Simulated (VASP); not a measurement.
# LiGaO2 under changes of volume

One of the cells (9.390 Å³/atom); the others are scaled copies at fixed shape and fractional positions:

```
Ga O Li
1.0
     1.48498    0.85735    4.91705
    -1.48498    0.85735    4.91705
     0.00000   -1.71470    4.91705
Ga O Li
1 2 1
Direct
  0.50000 0.50000 0.50000
  0.24148 0.24148 0.24148
  0.75852 0.75852 0.75852
  0.00000 0.00000 0.00000
```

Measurements of this composition are mostly on another form, of space group No. 33.

```yaml
Program: VASP 6.6.1
Functional: PBE
Potentials_or_basis: VASP PAW PBE potentials, release 64 (Ga_d, O, Li_sv)
Cutoff: 520 eV
k_mesh: 10 × 10 × 10
Occupations: fermi-dirac, width 0.05 eV
Spin: no spin polarisation
```

```tsv
volume (Å³/atom)	energy over the lowest point (meV/atom)	gap on the mesh (eV)	largest force (eV/Å)
8.654	?	?	?
8.838	7.37	4.13	0.440
9.022	0.91	3.93	0.250
9.390	0.00	3.57	0.084
9.574	4.73	3.40	0.231
9.758	12.46	3.24	0.365
```

Question: What does the run at 8.654 Å³/atom give?

Answer: Energy over the lowest point 18.44 meV/atom; gap on the mesh 4.33 eV; largest force 0.648 eV/Å.

Worked out: A Birch-Murnaghan fit of order 3 (a polynomial in V^(-2/3)) to the other rows has its minimum at 9.23 Å³/atom with B0 = V·E''(V) = 160 GPa and B' = 4.4 at fixed shape and positions, which overstates the stiffness. It gives 18.45 meV/atom at 8.654 Å³/atom, against the run's 18.44. A straight line through the other rows of the gap, of slope -8.98 eV per unit of ln V, extrapolates to 4.31 eV, against the run's 4.33.

Energies are extrapolated to zero smearing.

Caveats: the cutoff is under 1.25 times the usual one of these potentials, so pressure, stress and relaxed cells hold a basis-set (Pulay) error.

A mesh can miss the band edges. Spin-orbit coupling on Ga is left out.

Cost: 6 timed runs behind this (PBE equation of state; inputs of 4 atoms) took 2.1 to 2.4 min of wall time each (median 2.2 min), on one MPI rank of Intel Xeon Platinum 8559C (Emerald Rapids). Launch command: `mpirun -np 1 vasp_std > vasp.out`. The hosts were shared with other jobs.
